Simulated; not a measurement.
# LaHg: pressure against volume, part 2 of 2

Aim: scale the cell of LaHg up and down at fixed shape and fractional positions, and get the equilibrium volume and bulk modulus with LAPW, PAW and all-electron datasets made for the crystal.

DFT PBE; a database cell (COD). «Crystal datasets» are all-electron PAW datasets made for this crystal.

## Step 7: Volume × 1.02, LAPW

File input.yaml:

```yaml
crystal:
  lattice:
    - [3.8624113366, 0.0, 0.0]
    - [0.0, 3.8624113366, 0.0]
    - [0.0, 0.0, 3.8624113366]
  atoms:
    - { symbol: La, position: [0.5, 0.5, 0.5] }
    - { symbol: Hg, position: [0.0, 0.0, 0.0] }
kpoints:
  mp_grid: { grid: [11, 11, 11] }
scf:
  occupations: { method: fermi_dirac, width: 0.03 }
hamiltonian:
  xc: pbe
  pseudopotentials: { kind: all_electron, lapw: { basis_error: 0.00025 } }
output:
  forces: true
  stress: true
  eigenvalues: true
```

Standard output, cut to the lines that bear on the results:

```text
LAPW: plane waves up to 6.981 Å⁻¹, error target 2.5e-4 eV per atom; small_component_spin mean_spin; La in spheres of 1.609 Å, 29 of its electrons in bands, Dirac shells []; Hg in spheres of 1.736 Å, 34 of its electrons in bands, Dirac shells []
[...]
Pseudopotentials: kind: all_electron
Pseudopotential: La, LAPW, valence charge 29, Koelling and Harmon's equation, gaussian nucleus
Pseudopotential: Hg, LAPW, valence charge 34, Koelling and Harmon's equation, gaussian nucleus
Functional definition: PBE
[...]
Crystal: 2 atoms, lattice volume = 57.620 Å³
Basis set: ecut = 185.69499901045654 eV, 341 PW (Γ), exchange–correlation at level 2
Bands: 38, of which v1, the nominal top of the filled ones, is band 32 counted from 1 (31 counted from 0)
Symmetry: 48 space group operations
Space group: Pm-3m (ITA 221), of the structure as read, at distance tolerance 3.9e-5 Å
k-points: 56 of 1331
[...]
SCF iter   1: F=—  HF=-764939.537208 eV  |F-HF|=—  |Δ(HF+E_count)|=         —  Δρ=1.36e-2  dr2=2.50e-1  ethr=3.97e-4  ⟨swp⟩=2.2  Hψ=13208  notcnv=0
[...]
the basis was enlarged: its passes take 342.3 KiB over the memory plan, 1 of 1 planned eigensolver slots
[...]
SCF iter  11: F=-764939.047230 eV  HF=-764939.047230 eV  |F-HF|=3.84e-8  |Δ(HF+E_count)|=   3.09e-8  Δρ=2.96e-6  dr2=1.21e-8  ethr=2.15e-10  ⟨swp⟩=2.0  Hψ=6718  notcnv=0
[...]
SCF converged after 11 iterations
Free energy (F): -764939.047230 eV
[...]
E sigma→0 (E₀):  -764939.041472 eV
Entropy (-TS):   -0.011515 eV (-5.757 meV/atom)
Fermi energy:    16.872309 eV
[...]
--- Forces (eV/Å), atoms counted from 1 ---
  atom   1  La    -0.00000000     0.00000000    -0.00000000
  atom   2  Hg    -0.00000000     0.00000000     0.00000000
[...]
--- Stress (GPa, compression-positive) ---
        2.227701       0.000000       0.000000
        0.000000       2.227701      -0.000000
        0.000000      -0.000000       2.227701
  P = ⅓ Tr σ = 2.2277 GPa (22.277 kbar)
--- Band table (eV; the first three rows and the last of 56) ---
[...]
```

Wall time 24 s (1 thread, shared host).

Read from it: pressure 2.23 GPa; no gap.

## Step 8: Volume × 1.02, PAW

input.yaml: that of step 7 with these lines changed.

```diff
@@ -14,3 +14,3 @@
   xc: pbe
-  pseudopotentials: { kind: all_electron, lapw: { basis_error: 0.00025 } }
+  pseudopotentials: { kind: paw }
 output:
@@ -19 +19,2 @@
   eigenvalues: true
+  efg: { contact_densities: true }
```

Standard output, cut to the lines that bear on the results:

```text
La, Hg: output.efg is read without spin–orbit coupling, which moves field gradients at and beside such atoms by some per cent and up to a factor of two; PAW files take it under magnetization.noncollinear and magnetization.spin_orbit
[...]
[... 4 set-up lines as earlier in the session ...]
[...]
Crystal: 2 atoms, lattice volume = 57.620 Å³
Basis set: ecut = 420 eV, 1141 PW (Γ), exchange–correlation on 54×54×54 points (8 copies of the dense FFT grid, shifted against one another)
Bands: 20, of which v1, the nominal top of the filled ones, is band 16 counted from 1 (15 counted from 0)
[... 2 set-up lines as earlier in the session ...]
k-points: 56 of 1331
[...]
  atom   2  Hg    -0.00000000     0.00000000     0.00000000
[...]
--- Stress (GPa, compression-positive) ---
        2.214795       0.000000       0.000000
       -0.000000       2.214795       0.000000
        0.000000       0.000000       2.214795
  P = ⅓ Tr σ = 2.2148 GPa (22.148 kbar)
--- PAW observables at the nuclei: V_zz in 10²¹ V/m², potentials from the cell's mean, atoms counted from 1 ---
  atom   1  La V_zz =    +0.000000   η = 0.0000   by run symmetry: forbidden
            electrostatic potential = -9878.566012 V   contact ρ = 2247095.357146 e/Å³
  atom   2  Hg V_zz =    -0.000000   η = 0.0000   by run symmetry: forbidden
            electrostatic potential = -16794.149207 V   contact ρ = 14129631.018389 e/Å³
--- Band table (eV; the first three rows and the last of 56) ---
  k-point 0: bands = ["-101.7280", "-50.1437", "-50.1437", "-50.1437", "-19.4682", "-2.9095", "-2.9095", "-2.9095", "6.0449", "6.0449", "6.4664", "6.4664", "6.4664", "6.6434", "13.5918", "13.5918", "15.0509", "15.0509", "15.0509", "15.1511"]
[...]
```

Run time: 5.5 s. Hardware: 1 thread, shared host.

In short: pressure 2.21 GPa; no gap.

## Step 9: Volume × 1.06, LAPW

File input.yaml:

```yaml
crystal:
  lattice:
    - [3.9122543996, 0.0, 0.0]
    - [0.0, 3.9122543996, 0.0]
    - [0.0, 0.0, 3.9122543996]
  atoms:
    - { symbol: La, position: [0.5, 0.5, 0.5] }
    - { symbol: Hg, position: [0.0, 0.0, 0.0] }
kpoints:
  mp_grid: { grid: [11, 11, 11] }
scf:
  occupations: { method: fermi_dirac, width: 0.03 }
hamiltonian:
  xc: pbe
  pseudopotentials: { kind: all_electron, lapw: { basis_error: 0.00025 } }
output:
  forces: true
  stress: true
  eigenvalues: true
```

Standard output, cut to the lines that bear on the results:

```text
LAPW: plane waves up to 6.886 Å⁻¹, error target 2.5e-4 eV per atom; small_component_spin mean_spin; La in spheres of 1.632 Å, 29 of its electrons in bands, Dirac shells []; Hg in spheres of 1.756 Å, 34 of its electrons in bands, Dirac shells []
[...]
[... 4 set-up lines as earlier in the session ...]
[...]
Crystal: 2 atoms, lattice volume = 59.880 Å³
Basis set: ecut = 180.6618186742994 eV, 341 PW (Γ), exchange–correlation at level 2
Bands: 38, of which v1, the nominal top of the filled ones, is band 32 counted from 1 (31 counted from 0)
[... 2 set-up lines as earlier in the session ...]
k-points: 56 of 1331
[...]
SCF iter   1: F=—  HF=-764939.506016 eV  |F-HF|=—  |Δ(HF+E_count)|=         —  Δρ=1.23e-2  dr2=2.13e-1  ethr=3.38e-4  ⟨swp⟩=2.3  Hψ=13221  notcnv=0
[...]
the basis was enlarged: its passes take 146.0 KiB over the memory plan, 1 of 1 planned eigensolver slots
[...]
SCF iter  10: F=-764939.063369 eV  HF=-764939.063369 eV  |F-HF|=1.82e-8  |Δ(HF+E_count)|=   5.54e-8  Δρ=5.97e-6  dr2=3.27e-8  ethr=3.44e-10  ⟨swp⟩=2.5  Hψ=6766  notcnv=0
[...]
SCF converged after 10 iterations
Free energy (F): -764939.063369 eV
[...]
E sigma→0 (E₀):  -764939.057486 eV
Entropy (-TS):   -0.011766 eV (-5.883 meV/atom)
Fermi energy:    16.142055 eV
[...]
--- Forces (eV/Å), atoms counted from 1 ---
  atom   1  La    -0.00000000    -0.00000000     0.00000000
  atom   2  Hg    -0.00000000     0.00000000     0.00000000
[...]
--- Stress (GPa, compression-positive) ---
        0.132681      -0.000000       0.000000
       -0.000000       0.132681       0.000000
        0.000000       0.000000       0.132681
  P = ⅓ Tr σ = 0.1327 GPa (1.327 kbar)
--- Band table (eV; the first three rows and the last of 56) ---
[...]
```

Wall time 22 s (1 thread, shared host).

This run gives: pressure 0.13 GPa; no gap.

## Step 10: Volume × 1.06, PAW

input.yaml: that of step 9 with these lines changed.

```diff
@@ -14,3 +14,3 @@
   xc: pbe
-  pseudopotentials: { kind: all_electron, lapw: { basis_error: 0.00025 } }
+  pseudopotentials: { kind: paw }
 output:
@@ -19 +19,2 @@
   eigenvalues: true
+  efg: { contact_densities: true }
```

Standard output, cut to the lines that bear on the results:

```text
La, Hg: output.efg is read without spin–orbit coupling, which moves field gradients at and beside such atoms by some per cent and up to a factor of two; PAW files take it under magnetization.noncollinear and magnetization.spin_orbit
[...]
[... 4 set-up lines as earlier in the session ...]
[...]
Crystal: 2 atoms, lattice volume = 59.880 Å³
Basis set: ecut = 420 eV, 1189 PW (Γ), exchange–correlation on 54×54×54 points (8 copies of the dense FFT grid, shifted against one another)
Bands: 20, of which v1, the nominal top of the filled ones, is band 16 counted from 1 (15 counted from 0)
[... 2 set-up lines as earlier in the session ...]
k-points: 56 of 1331
[...]
  atom   2  Hg     0.00000000    -0.00000000    -0.00000000
[...]
--- Stress (GPa, compression-positive) ---
        0.122019      -0.000000       0.000000
        0.000000       0.122019       0.000000
        0.000000       0.000000       0.122019
  P = ⅓ Tr σ = 0.1220 GPa (1.220 kbar)
--- PAW observables at the nuclei: V_zz in 10²¹ V/m², potentials from the cell's mean, atoms counted from 1 ---
  atom   1  La V_zz =    +0.000000   η = 0.0000   by run symmetry: forbidden
            electrostatic potential = -9877.697565 V   contact ρ = 2247093.786332 e/Å³
  atom   2  Hg V_zz =    +0.000000   η = 0.0000   by run symmetry: forbidden
            electrostatic potential = -16793.483550 V   contact ρ = 14129618.282701 e/Å³
--- Band table (eV; the first three rows and the last of 56) ---
  k-point 0: bands = ["-102.2570", "-50.6724", "-50.6724", "-50.6724", "-20.1679", "-3.6214", "-3.6214", "-3.6214", "5.5661", "5.5661", "5.9441", "5.9441", "5.9441", "6.1757", "12.9841", "12.9841", "14.3513", "14.3513", "14.3513", "14.4463"]
[...]
```

It took 6 s on 1 thread, shared host.

This run gives: pressure 0.12 GPa; no gap.

## Step 11: Volume × 1.06, crystal datasets

input.yaml: that of step 10 with these lines changed.

```diff
@@ -14,3 +14,3 @@
   xc: pbe
-  pseudopotentials: { kind: paw }
+  pseudopotentials: { kind: all_electron, datasets: crystal }
 output:
```

Standard output, cut to the lines that bear on the results:

```text
[...]
band count auto-derived: 24 (N_el = 23.0; filled up to band 12; 16 by the electrons, moments and atoms)
La, Hg: output.efg is read without spin–orbit coupling, which moves field gradients at and beside such atoms by some per cent and up to a factor of two; PAW files take it under magnetization.noncollinear and magnetization.spin_orbit
[...]
[... 4 set-up lines as earlier in the session ...]
[...]
Crystal: 2 atoms, lattice volume = 59.880 Å³
Basis set: ecut = 260 eV, 587 PW (Γ), exchange–correlation on 48×48×48 points (8 copies of the dense FFT grid, shifted against one another)
[...]
  atom   2  Hg    -0.00000000     0.00000000    -0.00000000
[...]
--- Stress (GPa, compression-positive) ---
        0.133393       0.000000       0.000000
        0.000000       0.133393       0.000000
        0.000000       0.000000       0.133393
  P = ⅓ Tr σ = 0.1334 GPa (1.334 kbar)
--- PAW observables at the nuclei: V_zz in 10²¹ V/m², potentials from the cell's mean, atoms counted from 1 ---
  atom   1  La V_zz =    +0.000000   η = 0.0000   by run symmetry: forbidden
            electrostatic potential = -9877.863017 V   contact ρ = 2246666.377938 e/Å³
  atom   2  Hg V_zz =    -0.000000   η = 0.0000   by run symmetry: forbidden
            electrostatic potential = -16793.469096 V   contact ρ = 14120896.156142 e/Å³
--- Band table (eV; the first three rows and the last of 56) ---
  k-point 0: bands = ["-17.0618", "-0.5169", "-0.5169", "-0.5169", "8.6691", "8.6691", "9.0474", "9.0474", "9.0474", "9.2792", "16.0869", "16.0869", "17.4726", "17.4726", "17.4726", "17.5695", "17.5695", "17.5695", "17.7627", "20.1744", "20.1744"]
[...]
```

It took 11 s on 1 thread, shared host.

Read from it: pressure 0.13 GPa; no gap.

## Step 12: All volumes together

The rows at scale 1 come from earlier runs of the unscaled cell with the same settings.

| method | volume (Å³/atom) | F above the lowest (meV/atom) | pressure (GPa) |
| --- | --- | --- | --- |
| LAPW | 26.565 | 76.3 | 7.88 |
| LAPW | 27.680 | 32.5 | 4.79 |
| LAPW | 28.245 | 18.0 | 3.45 |
| LAPW | 28.810 | 8.1 | 2.23 |
| LAPW | 29.940 | 0.0 | 0.13 |
| PAW | 26.565 | 76.0 | 7.86 |
| PAW | 27.680 | 32.3 | 4.78 |
| PAW | 28.245 | 17.9 | 3.43 |
| PAW | 28.810 | 8.0 | 2.21 |
| PAW | 29.940 | 0.0 | 0.12 |
| crystal datasets | 26.565 | – | 7.88 |
| crystal datasets | 28.245 | – | 3.45 |
| crystal datasets | 29.940 | – | 0.13 |

## Step 13: Results

This closing draws on all 2 parts.

```
                        quantity     value
pressure at 26.56 Å³/atom (LAPW)  7.88 GPa
pressure at 29.94 Å³/atom (LAPW)  0.13 GPa
```

**Reading.** Over this range the mean stiffness −dP/dlnV is 65 GPa by LAPW; the pressure keeps one sign, so equilibrium lies outside the range. No thermal or zero-point expansion is included. Spin-orbit coupling is left out, though the cell holds Hg; in elements this heavy it can shift bands and gaps by tenths of an eV.
